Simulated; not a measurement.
**HgSe: equation of state with r2SCAN**

**Measured values to compare with.**

From “The pseudo-binary mercury chalcogenide alloy HgSe0.7S0.3 at high pressure: a mechanism of the zinc blende/cinnabar reconstructive phase transition”, 2002, arxiv:cond-mat/0209548, for a bulk crystal of HgSe: bulk modulus 51.6 ± 0.2 GPa.

The system is HgSe.

```
Hg Se
1.0
     0.00000    3.03900    3.03900
     3.03900    0.00000    3.03900
     3.03900    3.03900    0.00000
Hg Se
1 1
Direct
  0.00000 0.00000 0.00000
  0.75000 0.75000 0.75000
```

| Property | Result |
| --- | --- |
| Program | unnamed code |
| Task | equation of state |
| Functional | r2SCAN |
| Potentials or basis | all-electron LAPW, scalar-relativistic |
| Basis error allowed | 0.001 eV/atom |
| k mesh | 8 × 8 × 8 |
| Occupations | fermi-dirac, width 0.05 eV |
| Spin | no spin polarisation |

| Property | Result |
| --- | --- |
| Equilibrium volume | 29.55 Å³/atom |
| Bulk modulus | 50 GPa |
| Pressure derivative of the bulk modulus | 4.9 |

Energy against volume, from the lowest point:
| volume (Å³/atom) | energy (meV/atom) |
| --- | --- |
| 26.383 | 66.45 |
| 26.944 | 43.12 |
| 27.505 | 25.41 |
| 28.067 | 12.77 |
| 28.628 | 4.63 |
| 29.189 | 0.52 |
| 29.751 | 0.00 |

All runs of the series together: 4 min on 1 thread of Arm Neoverse V1, with other jobs on the host.

Against the measured bulk modulus of HgSe, 51.6 GPa (quoted in “The pseudo-binary mercury chalcogenide alloy HgSe0.7S0.3 at high pressure: a mechanism of the zinc blende/cinnabar reconstructive phase transition”, 2002, arxiv:cond-mat/0209548), the calculated 50 GPa is off by -2.7 %. The fit is for a static lattice scaled at fixed shape and fixed fractional positions.

Spin-orbit coupling is left out, which matters for the levels of Hg.
